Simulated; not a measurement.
Fe, DFT, PBE, all-electron LAPW, scalar-relativistic, run on 1 thread of Intel(R) Xeon(R) Platinum 8488C (Sapphire Rapids) on a shared host.

The cell is the one relaxed in the Materials Project (mp-1271068), not relaxed further here; entries there can be hypothetical. The listed cell was then made from it by scaling, straining or moving an atom.

Command: `dft run input.yaml --threads 1 --pin off --max-ram 3072MiB --backend cpu --events-out ev --progress --plain --runs-dir out`

```yaml
crystal:
  lattice:
    - [0.0195342243, 1.9515652164, 1.9748138608]
    - [1.5082652357, 0.0173177244, 1.9725973608]
    - [1.5081484084, 1.9492318892, 0.017200897]
  atoms:
    - { symbol: Fe, position: [0.0, 0.0, 0.0], spin: 3.0 }
magnetization:
  spin_polarized: true
kpoints:
  mp_grid: { grid: [16, 16, 16] }
  band_path:
    path:
      - [0.0, 0.0, 0.0]
      - [0.0, 0.0, 0.5]
      - [0.0, 0.5, 0.0]
      - [0.0, 0.0, 0.0]
      - [-0.5, -0.5, -0.5]
      - [-0.5, 0.0, 0.0]
      - [0.0, 0.0, 0.0]
      - [-0.5, 0.0, -0.5]
      - [-0.5, -0.5, 0.0]
    npoints: 5
scf:
  occupations: { method: fermi_dirac, width: 0.05 }
hamiltonian:
  xc: pbe
  pseudopotentials: { kind: all_electron, lapw: { basis_error: 0.0005 } }
output:
  forces: true
  stress: true
  eigenvalues: true
```

How large is the problem that the program sets up?

2052 irreducible k-points, 159 plane waves at Γ, 14 bands.

About how long does it take, and how much memory does it use?

4.9 min of wall time for 9 SCF iterations, with a peak of 2.8 GiB. Times on shared machines scatter by tens of per cent.
